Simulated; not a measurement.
Crystal: K2S.

```
K S
1.0
     0.00000    3.70694    3.70694
     3.70694    0.00000    3.70694
     3.70694    3.70694    0.00000
K S
2 1
Cartesian
  1.8535 1.8535 1.8535
  5.5604 5.5604 5.5604
  0.0000 0.0000 0.0000
```

The cell is a database's computed one.

Program: an electronic-structure code. Alike in all runs: task single point; level HSE06 form with a typed share of exact exchange; potentials or basis built-in PAW; no spin polarisation; cell as given; k mesh 3 × 3 × 3; cutoff (eV) 420; smearing fermi-dirac 0.05 eV; the mesh is coarse, so values aren't converged.

Task: Order these runs on this cell by their band gap on the k mesh, lowest first.
A. screening (1/Å) 0.1
B. screening (1/Å) 0.3
C. screening (1/Å) 0.6
D. screening (1/Å) 0.4
E. screening (1/Å) 0.15

Result: C (2.73 eV), D (2.95 eV), B (3.12 eV), E (3.49 eV), A (3.65 eV).

Caveats: all runs use coarse meshes; odd divisions of the mesh miss points on the zone boundary, where band edges often lie, so the gap on the mesh can be too wide.

A k mesh can miss the band edges.

Timing: 5 timed runs behind this (inputs of 3 atoms) took 6.7 to 7 s of wall time each (median 6.9 s), on 2 threads of Arm Neoverse V2. The hosts were shared, so the times are rough. The program was a development build.
